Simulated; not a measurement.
# AlRh (Pm-3m): a series of runs

One crystal, AlRh, is run at these levels: PBE; tasks: single point.

All numbers are computed with an electronic-structure code; they aren't measurements. Logs are shortened: lines on timing, memory, paths and dates and some standing lists are left out, and cuts for length are marked.

**1. The structure**

Symmetry: Pm-3m, No. 221, cubic system. The conventional cell has a = 2.977 Å, b = 2.977 Å, c = 2.977 Å, α = 90.00°, β = 90.00°, γ = 90.00°. Around Rh (site symmetry m-3m) lie 8 Al at 2.58 Å. Al (site symmetry m-3m) has 8 Rh at 2.58 Å as nearest neighbours.

The cell comes from a database or a generator and needn't be the stable form of this composition.

**2. Single point, PBE**

input.yaml

```yaml
crystal:
  lattice:
    - [2.97732247, 0.0, 0.0]
    - [0.0, 2.97732247, 0.0]
    - [0.0, 0.0, 2.97732247]
  atoms:
    - { symbol: Rh, position: [0.5, 0.5, 0.5] }
    - { symbol: Al, position: [0.0, 0.0, 0.0] }
hamiltonian:
  xc: pbe
  pseudopotentials: { kind: paw }
kpoints:
  mp_grid: { grid: [9, 9, 9] }
scf:
  occupations: { method: gaussian, width: 0.024 }
output:
  forces: true
  stress: true
  eigenvalues: true
  write_density: true
  write_potential: true
  elf: true
  volumetric_format: npy
```

Potentials or basis: built-in PAW.

Run with:

```console
$ dft run input.yaml --threads 2 --pin off --max-ram 5632MiB --backend cpu --events-out ev --progress --plain --runs-dir out
```

Standard output:

```text
Warning: RAYON_NUM_THREADS=2 ignored (pool sized by the plan → 2); use --threads N
Engine: dft, aarch64-unknown-linux-gnu
Pseudopotentials: kind: paw
Pseudopotential: Rh, paw, valence charge 17, recommended cutoff 420 eV (normal), Rh.paw
Pseudopotential: Al, paw, valence charge 3, recommended cutoff 420 eV (normal), Al.paw
Functional definition: PBE
  parameter kappa = 0.804
  parameter beta = 0.06672455060314922
  exchange = pbe_x(kappa = kappa, mu = beta*pi^2/3)
  correlation = pbe_c(beta = beta)
Crystal: 2 atoms, lattice volume = 26.392 Å³
Basis set: ecut = 420 eV, 485 PW (Γ), exchange–correlation on 40×40×40 points (8 copies of the dense FFT grid, shifted against one another)
Bands: 14, of which v1, the nominal top of the filled ones, is band 10 counted from 1 (9 counted from 0)
Symmetry: 48 space group operations
Space group: Pm-3m (ITA 221), of the structure as read, at distance tolerance 3.0e-5 Å
k-points: 35 of 729
Non-local potential: Rh, projectors of the file, l = 0: 3, l = 1: 2, l = 2: 2, l = 3: 1
Non-local potential: Al, projectors of the file, l = 0: 2, l = 1: 2, l = 2: 1
PAW form: soft (Blöchl's): semilocal exchange-correlation on the pseudo side does not see the compensation charge
PAW one-centre angular grid: Rh, 590 points (default); XC on 64 Gauss nodes
PAW one-centre angular grid: Al, 110 points (default); XC on 64 Gauss nodes
Initial density: superposition of atomic densities (neutral atoms: chi_scale 0, normalization atom), corrected by the library's trained network
Initial wavefunctions: pseudopotential atomic-orbital guess
Functional: x = pbe(κ = 0.804, μ = 0.2195149727645171), c = pbe(β = 0.06672455060314922)
SCF iter   1: F=—  HF=-6942.538052 eV  |F-HF|=—  |Δ(HF+E_count)|=         —  Δρ=2.29e-3  dr2=8.27e-4  ethr=1.77e-3  ⟨swp⟩=5.4  Hψ=2493  notcnv=0
preconditioner: auto → none  [insulator: Δε(μ)=0.251 eV  Ē_g=9.341 eV  σ=0.024 eV  W_gap=0.83  n_scr=6 (ndim 8)  ℏωp=25.0 eV  f_vac=0.000  D(μ)=0.97/eV (n_scr^D=6)  ε∞_Penn≈8.2]
SCF iter   2: F=—  HF=-6942.538655 eV  |F-HF|=—  |Δ(HF+E_count)|=   6.03e-4  Δρ=8.97e-4  dr2=6.27e-5  ethr=4.14e-6  ⟨swp⟩=2.1  Hψ=1059  notcnv=0
SCF iter   3: F=—  HF=-6942.538630 eV  |F-HF|=—  |Δ(HF+E_count)|=   2.56e-5  Δρ=2.49e-4  dr2=3.84e-6  ethr=3.13e-7  ⟨swp⟩=2.0  Hψ=702  notcnv=0
iter 4 did not close the SCF: its close was put off for the readings that it lacked (scf_convergence_deferred on its scf_iter line)
SCF iter   4: F=-6942.538637 eV  HF=-6942.538637 eV  |F-HF|=3.63e-8  |Δ(HF+E_count)|=   7.58e-6  Δρ=1.93e-5  dr2=2.02e-8  ethr=1.92e-8  ⟨swp⟩=2.6  Hψ=822  notcnv=0
iter 5 did not close the SCF: its close was put off for the readings that it lacked (scf_convergence_deferred on its scf_iter line)
SCF iter   5: F=-6942.538637 eV  HF=-6942.538637 eV  |F-HF|=2.14e-10  |Δ(HF+E_count)|=   3.90e-8  Δρ=2.18e-6  dr2=4.60e-10  ethr=1.01e-10  ⟨swp⟩=2.0  Hψ=716  notcnv=0
SCF iter   6: F=-6942.538637 eV  HF=-6942.538637 eV  |F-HF|=4.55e-12  |Δ(HF+E_count)|=  3.09e-11  Δρ=2.25e-7  dr2=8.68e-12  ethr=2.30e-12  ⟨swp⟩=4.1  Hψ=2315  notcnv=0
SCF 1 converged in 6 iterations: F = -6942.538637 eV  dr2 = 8.68e-12
SCF converged after 6 iterations
Free energy (F): -6942.538637 eV
Harris-Foulkes:  -6942.538637 eV  (|F-HF|=4.55e-12)
Internal energy: -6942.538358 eV  (E = F + TS)
E sigma→0 (E₀):  -6942.538498 eV
Entropy (-TS):   -0.000279 eV (-0.140 meV/atom)
Fermi energy:    16.989043 eV
--- Per-component energies (eV) ---
  E_band       = -144.844573
  E_kinetic    = 603.165868
  E_local      = -2171.592954  (includes V_loc(G=0)·N_el)
  E_nonlocal   = 364.794193
  E_hartree    = 823.089877
  E_xc         = -264.337459
  E_vxc        = -311.131364  (∫ρ·V_xc dr)
  E_paw        = -4055.213424  (= ΣΔE_a)
  E_vpaw       = -276.260810  (= ΣTr[D̂ρ^β])
  E_aug_tail   = 0.000872  (compensation charges beyond the density's cutoff)
  E_ewald      = -2242.445331
  E_smearing   = -0.000279  (= −TS)
  E_closure    = 0.000000  (closes the sum)
  Σ components = -6942.538637   (vs F -6942.538637, Δ=0.00e0)
--- Forces (eV/Å), atoms counted from 1 ---
  atom   1  Rh     0.00000000    -0.00000000    -0.00000000
  atom   2  Al    -0.00000000     0.00000000     0.00000000
  max |Σ_I F_I| component: 1.00e-28 eV/Å
--- Stress (GPa, compression-positive) ---
        4.832890       0.000000       0.000000
       -0.000000       4.832890       0.000000
        0.000000       0.000000       4.832890
  P = ⅓ Tr σ = 4.8329 GPa (48.329 kbar)
--- Band table (eV; the first three rows and the last of 35) ---
  k-point 0: bands = ["-61.7426", "-29.6108", "-29.6108", "-29.6108", "6.2732", "12.1435", "12.1435", "15.3964", "15.3964", "15.3964", "22.1739", "22.1739", "22.1739", "26.6386"]
  k-point 1: bands = ["-61.7414", "-29.6282", "-29.6093", "-29.6093", "6.5064", "12.2164", "12.2189", "15.1718", "15.1718", "15.4203", "20.9971", "22.5886", "22.5886", "26.2488"]
  k-point 2: bands = ["-61.7383", "-29.6724", "-29.6057", "-29.6057", "7.1830", "12.3024", "12.4099", "14.6773", "14.6773", "15.4814", "19.1385", "23.6554", "23.6554", "25.3381"]
  k-point 34: bands = ["-61.7130", "-29.7232", "-29.7229", "-29.7229", "11.1145", "11.3183", "11.3183", "16.3355", "16.3355", "18.7894", "19.2646", "20.1689", "20.1689", "24.0679"]
```

Run time: 0.76 s. Hardware: 2 threads of Arm Neoverse V1, shared host; peak memory 0.27 GiB.

What came out:

- Free energy: -6942.5386 eV
- Pressure: 4.8 GPa
- Band gap on the k mesh: none (metal or under the smearing width)

**3. Single point, PBE**

Changes to input.yaml since step 2:

```diff
@@ -14,3 +14,3 @@
 scf:
-  occupations: { method: gaussian, width: 0.024 }
+  occupations: { method: gaussian, width: 0.025 }
 output:
```

Potentials or basis: built-in PAW.

Run with:

```console
$ dft run input.yaml --threads 2 --pin off --max-ram 5632MiB --backend cpu --events-out ev --progress --plain --runs-dir out
```

Standard output:

```text
Warning: RAYON_NUM_THREADS=2 ignored (pool sized by the plan → 2); use --threads N
Engine: dft, aarch64-unknown-linux-gnu
Pseudopotentials: kind: paw
Pseudopotential: Rh, paw, valence charge 17, recommended cutoff 420 eV (normal), Rh.paw
Pseudopotential: Al, paw, valence charge 3, recommended cutoff 420 eV (normal), Al.paw
Functional definition: PBE
  parameter kappa = 0.804
  parameter beta = 0.06672455060314922
  exchange = pbe_x(kappa = kappa, mu = beta*pi^2/3)
  correlation = pbe_c(beta = beta)
Crystal: 2 atoms, lattice volume = 26.392 Å³
Basis set: ecut = 420 eV, 485 PW (Γ), exchange–correlation on 40×40×40 points (8 copies of the dense FFT grid, shifted against one another)
Bands: 14, of which v1, the nominal top of the filled ones, is band 10 counted from 1 (9 counted from 0)
Symmetry: 48 space group operations
Space group: Pm-3m (ITA 221), of the structure as read, at distance tolerance 3.0e-5 Å
k-points: 35 of 729
[... 29 lines left out ...]
  E_local      = -2171.592954  (includes V_loc(G=0)·N_el)
  E_nonlocal   = 364.794193
  E_hartree    = 823.089877
  E_xc         = -264.337459
  E_vxc        = -311.131364  (∫ρ·V_xc dr)
  E_paw        = -4055.213424  (= ΣΔE_a)
  E_vpaw       = -276.260810  (= ΣTr[D̂ρ^β])
  E_aug_tail   = 0.000872  (compensation charges beyond the density's cutoff)
  E_ewald      = -2242.445331
  E_smearing   = -0.000291  (= −TS)
  E_closure    = 0.000000  (closes the sum)
  Σ components = -6942.538649   (vs F -6942.538649, Δ=0.00e0)
--- Forces (eV/Å), atoms counted from 1 ---
  atom   1  Rh     0.00000000    -0.00000000     0.00000000
  atom   2  Al    -0.00000000     0.00000000     0.00000000
  max |Σ_I F_I| component: 3.96e-29 eV/Å
--- Stress (GPa, compression-positive) ---
        4.832890      -0.000000       0.000000
       -0.000000       4.832890       0.000000
        0.000000       0.000000       4.832890
  P = ⅓ Tr σ = 4.8329 GPa (48.329 kbar)
--- Band table (eV; the first three rows and the last of 35) ---
  k-point 0: bands = ["-61.7426", "-29.6108", "-29.6108", "-29.6108", "6.2732", "12.1435", "12.1435", "15.3964", "15.3964", "15.3964", "22.1739", "22.1739", "22.1739", "26.6386"]
  k-point 1: bands = ["-61.7414", "-29.6282", "-29.6093", "-29.6093", "6.5064", "12.2164", "12.2189", "15.1718", "15.1718", "15.4203", "20.9971", "22.5886", "22.5886", "26.2488"]
  k-point 2: bands = ["-61.7383", "-29.6724", "-29.6057", "-29.6057", "7.1830", "12.3024", "12.4099", "14.6773", "14.6773", "15.4814", "19.1385", "23.6554", "23.6554", "25.3381"]
  k-point 34: bands = ["-61.7130", "-29.7232", "-29.7229", "-29.7229", "11.1145", "11.3183", "11.3183", "16.3355", "16.3355", "18.7894", "19.2646", "20.1689", "20.1689", "24.0679"]
```

rho_z.tsv:

```text
# z_ang	rho[e/angstrom^3]
# format = dft-planar-average/11
# lattice	2.977322470	0.000000000	0.000000000
# lattice	0.000000000	2.977322470	0.000000000
# lattice	0.000000000	0.000000000	2.977322470
# sites	2
# site	45	1.488661235	1.488661235	1.488661235
# site	13	0.000000000	0.000000000	0.000000000
0.000000	2.076842e-1
0.148866	2.138657e-1
0.297732	2.329733e-1
0.446598	2.714903e-1
0.595464	3.417855e-1
0.744331	4.830886e-1
[... 12 lines left out ...]
2.679590	2.329733e-1
2.828456	2.138657e-1
```

It took 0.8 s on 2 threads of Arm Neoverse V1, shared host; peak memory 0.27 GiB.

What came out:

- Free energy: -6942.5386 eV
- Pressure: 4.8 GPa
- Band gap on the k mesh: none (metal or under the smearing width)

**4. Single point, PBE**

Changes to input.yaml since step 3:

```diff
@@ -14,3 +14,3 @@
 scf:
-  occupations: { method: gaussian, width: 0.025 }
+  occupations: { method: gaussian, width: 0.026 }
 output:
```

Run with:

```console
$ dft run input.yaml --threads 2 --pin off --max-ram 5632MiB --backend cpu --events-out ev --progress --plain --runs-dir out
```

It took 0.82 s on 2 threads of Arm Neoverse V1, shared host; peak memory 0.27 GiB.

The run converged. Its results:

| Quantity | Value |
| --- | --- |
| Free energy | -6942.5387 eV |
| Pressure | 4.8 GPa |
| Band gap on the k mesh | none (metal or under the smearing width) |

Levels at points of the mesh, in eV from the Fermi level:
```
           k point  band 7  band 8  band 9  band 10  band 11  band 12  band 13  band 14
(0.00, 0.00, 0.00)   -4.85   -1.59   -1.59    -1.59     5.18     5.18     5.18     9.65
```

**5. Overview**

```csv
smearing,gap on the mesh (eV),pressure (GPa)
gaussian 0.024 eV,none,4.8
gaussian 0.025 eV,none,4.8
gaussian 0.026 eV,none,4.8
```

Alike in all rows: task single point; level PBE; potentials or basis built-in PAW; no spin polarisation; cell as given; k mesh 9 × 9 × 9; cutoff (eV) 420.

Every run on the cell as given and a fine mesh finds a metal.

Absolute energies hang on the potentials; compare differences alone.
